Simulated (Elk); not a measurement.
## Density of states of ErGa

```cif
data_structure
_symmetry_space_group_name_H-M 'Cmcm'
_symmetry_Int_Tables_number 63
_cell_length_a 4.2876
_cell_length_b 10.6686
_cell_length_c 4.0043
_cell_angle_alpha 90.000
_cell_angle_beta 90.000
_cell_angle_gamma 90.000
_cell_volume 183.17
loop_
_atom_site_label
_atom_site_type_symbol
_atom_site_symmetry_multiplicity
_atom_site_Wyckoff_symbol
_atom_site_fract_x
_atom_site_fract_y
_atom_site_fract_z
_atom_site_occupancy
Er1 Er 4 c 0.00000 0.13849 0.25000 1
Ga1 Ga 4 c 0.00000 0.42328 0.25000 1
```

The runs use the primitive cell with vectors (2.144, -5.334, 0.000), (2.144, 5.334, 0.000), (0.000, 0.000, 4.004) Å, to which the k mesh refers.

Structure from Materials Project entry mp-1018077 (possibly hypothetical), not relaxed further.

Where the f shell is localised, expect the real compound to differ from this run without U.

Runs of this kind can end on a higher state of the open shell or of the magnetic order, so this needn't be the ground state of the method.

No spin–orbit coupling, which matters for the heavy atoms here.

Computed with DFT, PBE, all-electron APW+lo, Dirac cores, scalar-relativistic bands in Elk 11.2.3 with local patches.

Numerical set-up: a Γ-centred 8×8×8 k mesh, Fermi–Dirac smearing of 0.0816 eV, R·Kmax = 8 on the mean sphere radius, lmax = 10, spin-polarised from start moments Er1 up, Er2 up, ending with a cell moment of 5.36 μB; no run of a second program bears this one out, and levels, gaps and moments can depend on Elk's basis and start.

States per eV and cell, averaged over 0.6 eV, from -9.0 to 6.4 eV, with energies (bin centres) from the Fermi level; empty bins are left out. The partial columns, the largest 4 alone, are parts inside the muffin-tin spheres by angular momentum, or the part between the spheres (interstitial), summed over atoms of an element and both spins.

```
E (eV)  spin-up  spin-down   Er f  interstitial  Er d  Ga p
  -8.8     0.04       0.02   0.00          0.03  0.00  0.00
  -8.2     0.30       0.25   0.00          0.28  0.00  0.01
  -7.6     0.56       0.54   0.00          0.53  0.01  0.02
  -7.1     0.41       0.45   0.00          0.41  0.02  0.03
  -6.5     0.31       0.32   0.00          0.29  0.02  0.03
  -5.9     0.28       0.28   0.00          0.26  0.02  0.03
  -5.3     0.40       0.34   0.01          0.36  0.03  0.04
  -4.8     0.72       0.68   0.01          0.70  0.06  0.06
  -4.2     0.41       0.53   0.01          0.48  0.05  0.05
  -3.6     0.14       0.08   0.02          0.12  0.01  0.02
  -3.0     6.64       0.36   5.98          0.65  0.05  0.15
  -2.4     7.46       0.79   6.69          0.99  0.10  0.27
  -1.9    11.47       0.97  10.63          1.14  0.15  0.32
  -1.3     1.64       4.56   4.10          1.27  0.23  0.40
  -0.7     1.96      11.27   9.59          2.18  0.50  0.72
  -0.1     1.70       6.92   5.33          1.93  0.64  0.54
   0.5     1.27       6.71   5.28          1.58  0.72  0.26
   1.0     1.02       1.13   0.13          1.11  0.69  0.14
   1.6     0.90       1.02   0.06          0.97  0.70  0.11
   2.2     0.67       0.75   0.03          0.70  0.54  0.07
   2.8     0.92       0.75   0.04          0.77  0.66  0.09
   3.3     1.60       1.24   0.05          1.26  1.13  0.15
   3.9     1.99       1.84   0.06          1.63  1.53  0.16
   4.5     1.98       1.86   0.05          1.50  1.69  0.15
   5.1     2.21       2.19   0.05          1.58  2.13  0.18
   5.7     1.67       1.93   0.04          1.23  1.79  0.17
   6.2     1.95       1.67   0.04          1.24  1.67  0.24
```

Task: Which of the resolved shells contributes most within 0.3 eV of the Fermi level?

Result: Er f, with 72 % of all states there; Er d follows with 6 %.

Task: Where is the centre of the filled Er f states between -15 eV and the top of the filled states?

Result: -1.70 eV from the Fermi level.

The Elk run behind this (4 atoms in its input) took 65 min of wall time on one thread (processor not recorded).
